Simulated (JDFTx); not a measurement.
FePt (Tetraferroplatinum) in JDFTx: the effect of Hubbard term

FePt (Tetraferroplatinum):

```xyz
2
Lattice="2.7235 0.0000 0.0000 0.0000 2.7235 0.0000 0.0000 0.0000 3.7200" Properties=species:S:1:pos:R:3 pbc="T T T"
Pt    1.3618    1.3618    1.8600
Fe    0.0000    0.0000    0.0000
```

Alike in all runs:

- Program: JDFTx 1.7.0 (patched build)
- Task: density of states
- Functional: PBE
- Potentials or basis: PseudoDojo-SR-PBE-0.5-standard with smoothed tails
- Cutoff: 1225 eV
- Density cutoff: 9796 eV
- k mesh: 5 × 5 × 4
- Occupations: fermi-dirac, width 0.05 eV
- Spin: collinear spin, ferromagnetic start
- Starting moments: [0.0, 3.0] μB
- Local potential set to -Z/r beyond: 6 bohr
- Density cutoff over wavefunction cutoff: 8
- Max SCF steps: 100
- SCF threshold on the energy: 1e-08 Ha
- Solver of the electrons: scf
- Further solve for the empty bands: yes

```csv
Hubbard term,pressure (GPa),moment (μB)
none,6.4,3.63
"Pt d U = 1 eV, Fe d U = 1 eV",8.3,3.73
"Pt d U = 2 eV, Fe d U = 2 eV",10.5,3.80
"Pt d U = 3 eV, Fe d U = 3 eV",13.3,3.79
"Pt d U = 4 eV, Fe d U = 4 eV",?,?
"Pt d U = 6 eV, Fe d U = 6 eV",29.9,3.84
"Pt d U = 8 eV, Fe d U = 8 eV",36.4,3.90
```

Q: What does the run with Hubbard term Pt d U = 4 eV, Fe d U = 4 eV give?

A: Pressure 16.1 GPa; moment 3.69 μB.

Worked out: A parabola through the other rows of the pressure, of slope 4 GPa per eV there, gives 18.6 GPa, against the run's 16.1. A parabola through the other rows of the moment, of slope 0.0281 μB per eV there, gives 3.83 μB, against the run's 3.69.

Caveats: all runs use coarse meshes; the U is typed as a test and isn't derived for this compound (some runs); the pressure on the cell as given is tens of GPa (some runs).

Run times: 7 timed runs behind this (inputs of 2 atoms) needed 73 s to 1.9 min of wall time each (median 1.8 min), on one thread of AMD EPYC 7R43 (Zen 3). Launch command: `jdftx -c 1 -i FePt.in -o FePt.out`. The hosts were shared with other jobs.
